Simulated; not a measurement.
## ¹¹⁹Sn Mössbauer parameters in NaSn₂P₃O₁₂

Cell: a computed structure from the Materials Project (it need not be an observed phase).

```xyz
36
Lattice="4.3776 2.5274 7.5169 -4.3776 2.5274 7.5169 0.0000 -5.0548 7.5169" Properties=species:S:1:pos:R:3 pbc="T T T"
Na    0.0000    0.0000   11.2753
Na    0.0000    0.0000    0.0000
Sn    0.0000    0.0000    3.2879
Sn    0.0000    0.0000    7.9874
Sn    0.0000    0.0000   14.5632
Sn    0.0000    0.0000   19.2627
P    -1.2819    2.8346    9.3961
P     3.0957   -0.3072    9.3961
P     1.2819   -2.8346   13.1545
P    -3.0957    0.3072   13.1545
P    -1.8139   -2.5274    9.3961
P     1.8139    2.5274   13.1545
O     0.9202    3.7916   13.1031
O     2.8235   -2.6927   13.1031
O    -3.7437   -1.0989   13.1031
O     0.9202    1.2633   13.2059
O     0.6339   -1.4285   13.2059
O    -1.5541    0.1653   13.2059
O    -0.9202   -3.7916    9.4475
O    -2.8235    2.6927    9.4475
O     3.7437    1.0989    9.4475
O    -0.9202   -1.2633    9.3447
O    -0.6339    1.4285    9.3447
O     1.5541   -0.1653    9.3447
O     0.7355   -1.5706    6.9202
O     0.9924    1.4222    6.9202
O    -1.7279    0.1483    6.9202
O    -3.3852    1.1052   11.8720
O     0.7355   -3.4843   11.8720
O     2.6497    2.3791   11.8720
O    -0.7355    1.5706   15.6304
O    -0.9924   -1.4222   15.6304
O     1.7279   -0.1483   15.6304
O     3.3852   -1.1052   10.6786
O    -0.7355    3.4843   10.6786
O    -2.6497   -2.3791   10.6786
```

Atom numbers follow the list; atoms alike are taken as one site, whose name carries the number of the first.

Level of theory: DFT, PBE, plane waves and PAW, scalar-relativistic, 420 eV cutoff, Γ-centred 3×3×3 k-points, Fermi–Dirac smearing 0.02 eV.

Isomer shifts (against SnO₂) follow from the electron density at the nucleus, δ = α(ρ − ρ₀), with α = 0.099 mm s⁻¹ a₀³ and ρ₀ = 183191.44 a₀⁻³ from a line fitted to 8 measured compounds at this level of theory (rms miss 0.12 mm/s). ΔE_Q = ½eQV_zz(1 + η²/3)^½ with Q = -0.132 b for the 23.9 keV state.

(1) Where do the absorption lines lie?

## Answers

(1) Sn (4 atoms a cell): δ = -0.35, |ΔE_Q| = 0.02 mm/s, a doublet too narrow to resolve, seen as one line at -0.35 mm/s.

Without spin–orbit coupling (the program notes it for Sn) the gradients can shift by some per cent, and by up to a factor of two, as the program warns.

Hardware: 1 thread of Intel Xeon 6975P-C (Granite Rapids) (x86_64; 32 cores open to the job, memory cap 2.5 GiB, no GPU), a shared host with a load of 0.3 a core. Wall time 32 s, CPU time 32 s, peak memory 1.2 GiB.
